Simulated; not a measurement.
## TiPd: strain energy, fitted

TiPd, Pm-3m, a = 3.132 Å. The structure is a COD entry; whether it is the stable form wasn't checked. The program: PBEsol, PAW, 420 eV, Γ-centred 16×16×16 mesh on 2 atoms, Gaussian smearing 0.10 eV; no spin polarisation. Series: strain along c alone, the other axes held, atoms fixed by symmetry; x is the strain in per cent. y is the free energy over the unstrained cell, V0 = 15.360 Å³/atom.

```
x (%) y (meV/atom)
 -4.5         13.57
 -3.0          5.86
 -1.5          1.50
  0.0          0.00
  1.5          1.30
  3.0          5.66
  4.5             ?
```

Question: Fit y = c2 x² + c3 x³ to the other rows, turn c2 into a modulus, and predict the missing energy.

Answer: Least squares on the rows shown. y = 0.6423 x² − 0.005864 x³. In eV per unit strain² c2 is 6.423; this is C33 with relaxed ions (E = ½ C33 V0 ε²): 2 × 6.423 × 160.2 / (15.360) = 134 GPa. At x = 4.5 the fit asked for gives 12.47 meV/atom. The run gave 12.99 meV/atom, so the fit is 0.52 meV/atom too low, 3.8 % of the span of the series, against an rms of 0.07 meV/atom on the fitted rows. The row lies outside the fitted range. With a term in x⁴ added, a fit to the same known rows predicts 12.85 meV/atom, so most of the miss is curvature that the known rows already hold.

Run times: 7 of the runs behind this (PBEsol single point; inputs of 2 atoms) needed 1.5 to 12 s of wall time each (median 10 s), on one thread of AMD EPYC 9R45 (Zen 5) or Arm Neoverse V2. Launch command: `dft run input.yaml --threads 1 --pin off --max-ram 2560MiB --backend cpu --events-out ev --progress --plain --runs-dir out`. The hosts were shared, so the times are rough. The program was a development build.
